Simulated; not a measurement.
## Sr2MgWO6, space group Fm-3m: a band structure, step by step

Computed with an electronic-structure code through its Python package.

The cells in order, each with its output:

**Cell 1**
```python
import dft
from ase import Atoms
import matplotlib.pyplot as plt
import numpy as np

atoms = Atoms(
    ["Sr", "Sr", "Mg", "W", "O", "O", "O", "O", "O", "O"],
    scaled_positions=[
        (0.25, 0.25, 0.25),
        (0.75, 0.75, 0.75),
        (0.5, 0.5, 0.5),
        (0.0, 0.0, 0.0),
        (0.757321, 0.242679, 0.757321),
        (0.242679, 0.242679, 0.757321),
        (0.757321, 0.757321, 0.242679),
        (0.757321, 0.242679, 0.242679),
        (0.242679, 0.757321, 0.242679),
        (0.242679, 0.757321, 0.757321),
    ],
    cell=[
        (0.0, 4.014636, 4.014636),
        (4.014636, 0.0, 4.014636),
        (4.014636, 4.014636, 0.0),
    ],
    pbc=True,
)
xtal = dft.Crystal.from_ase(atoms)
```

**Cell 2**
```python
len(xtal.resolved().sites)
```
Output:
```text
10
```

**Cell 3**
```python
# high-symmetry points in fractions of the reciprocal vectors
path = [
    ("K", (0.375, 0.375, 0.75)),
    ("G", (0.0, 0.0, 0.0)),
    ("L", (0.5, 0.5, 0.5)),
    ("W", (0.5, 0.25, 0.75)),
    ("X", (0.5, 0.0, 0.5)),
]
model = (
    xtal.calculation()
    .functional(dft.Functional.LDA)
    .basis(550)
    .kpoints(4, 4, 4, center="gamma")
    .occupations("fixed")
    .band_structure([point for _, point in path], intervals=10)
    .scf(extra_bands=8)
    .stress()
)
def show(event):
    row = event["data"]
    if event["event"] == "scf_iter" and row.get("harris_foulkes_ev") is not None:
        print(f"  iteration {row['iter']:3d}  Harris-Foulkes {row['harris_foulkes_ev']:.5f} eV  residual {row['dr2_ev']:.2e}")
```

**Cell 4**
```python
done = model.session().plan().execute(on_event=show)
report = done.report

report["converged"], report["free_energy_ev"]
```
Output:
```text
  iteration   1  Harris-Foulkes -22265.08386 eV  residual 4.14e-01
  iteration   2  Harris-Foulkes -22264.99701 eV  residual 5.16e-02
  iteration   3  Harris-Foulkes -22264.98656 eV  residual 6.95e-03
  iteration   4  Harris-Foulkes -22264.98445 eV  residual 2.17e-04
  iteration   5  Harris-Foulkes -22264.98440 eV  residual 1.63e-05
  iteration   6  Harris-Foulkes -22264.98454 eV  residual 7.30e-07
  iteration   7  Harris-Foulkes -22264.98454 eV  residual 3.49e-08
(True, -22264.984541798218)
```

**Cell 5**
```python
[(site.symbol, site.position_frac.round(4).tolist()) for site in done.lattice.sites]
```
Output:
```text
[(<Element.SR: 'Sr'>, [0.25, 0.25, 0.25]), (<Element.SR: 'Sr'>, [0.75, 0.75, 0.75]),
 (<Element.MG: 'Mg'>, [0.5, 0.5, 0.5]), (<Element.W: 'W'>, [0.0, 0.0, 0.0]),
 (<Element.O: 'O'>, [0.7573, 0.2427, 0.7573]), (<Element.O: 'O'>, [0.2427, 0.2427, 0.7573]),
 (<Element.O: 'O'>, [0.7573, 0.7573, 0.2427]), (<Element.O: 'O'>, [0.7573, 0.2427, 0.2427]),
 (<Element.O: 'O'>, [0.2427, 0.7573, 0.2427]), (<Element.O: 'O'>, [0.2427, 0.7573, 0.7573])]
```

**Cell 6**
```python
report["published_state_doubts"]
```
Output:
```text
[]
```

**Cell 7**
```python
energy = report["free_energy_ev"]
print("Sr2MgWO6: {:.6f} eV = {:.6f} Ry = {:.6f} Ha".format(energy, energy / 13.605693, energy / 27.211386))
print("Fermi level {:.4f} eV, {} k-points, {} symmetry operations".format(report["fermi_energy_ev"], report["n_kpoints"], report["n_symmetry_ops"]))
```
Output:
```text
Sr2MgWO6: -22264.984542 eV = -1636.446195 Ry = -818.223098 Ha
Fermi level 8.5719 eV, 8 k-points, 48 symmetry operations
```

**Cell 8**
```python
# principal values and the von Mises stress of the deviator
principal = np.linalg.eigvalsh(np.array(report["stress_gpa"]))
mises = np.sqrt(0.5 * sum((principal[i] - principal[i - 1]) ** 2 for i in range(3)))
print("principal stresses (GPa, compression positive):", np.round(principal, 3))
print(f"mean {principal.mean():.3f} GPa, von Mises {mises:.3f} GPa, PV = {principal.mean() * report['setup']['cell_volume_ang3'] / 160.21766:.4f} eV")
```
Output:
```text
principal stresses (GPa, compression positive): [-13.266 -13.266 -13.266]
mean -13.266 GPa, von Mises 0.000 GPa, PV = -10.7148 eV
```

**Cell 9**
```python
bands = done.band_structure()
fermi = bands.fermi_energy_ev
print(f"zero of the bands: {fermi:.3f} eV, the Fermi level found on the SCF mesh")
reciprocal = 2 * np.pi * np.linalg.inv(done.lattice.cell_ang).T
steps = np.linalg.norm(np.diff(bands.kpoints_frac @ reciprocal, axis=0), axis=1)
distance = np.concatenate([[0], np.cumsum(steps)])
fig, ax = plt.subplots(figsize=(5, 4))
for channel, colour in zip(bands.channels, ("C0", "C3")):
    ax.plot(distance, channel.eigenvalues_ev - fermi, colour, lw=1)
ax.set_xticks(distance[::10], [label for label, _ in path])
ax.set(ylim=(-6, 6), ylabel="E - E_F (eV)", xlim=(0, distance[-1]))
ax.grid(axis="x")
fig.savefig("bands.png", dpi=100)
first = bands.channels[0].eigenvalues_ev - fermi
near = np.argsort(np.abs(first.mean(axis=0)))[:4]
for band in sorted(near):
    print(f"band {band + 1}: {first[:, band].min():.3f} to {first[:, band].max():.3f} eV")
```
Output:
```text
zero of the bands: 8.572 eV, the Fermi level found on the SCF mesh
band 37: -1.392 to -0.510 eV
band 38: -1.182 to 0.000 eV
band 39: -0.967 to 0.000 eV
band 40: -0.512 to 0.000 eV
```

Reading the output:
- Total energies depend on the potentials; only differences at equal settings carry meaning. A total without «per atom» is that of the cell as typed.
- The run is spin-unpolarised.
- With fixed filling the reported Fermi level is the top filled level among the k-points of the SCF.
- The zero of the levels is a convention of the potentials, so an absolute Fermi energy is no work function.
- At these settings the cell as given stands under about -13 GPa, so it isn't at this functional's equilibrium volume.
- This cell is a computed structure, which may not be the phase found in nature.
- Gaps and levels are Kohn-Sham values on a finite set of k-points, without spin-orbit coupling.
- Timing: 11 s on 1 thread of Arm Neoverse V2, with other jobs on the host, peak memory 0.58 GiB.

(Lines on the test bed's own set-up are left out of the output.)
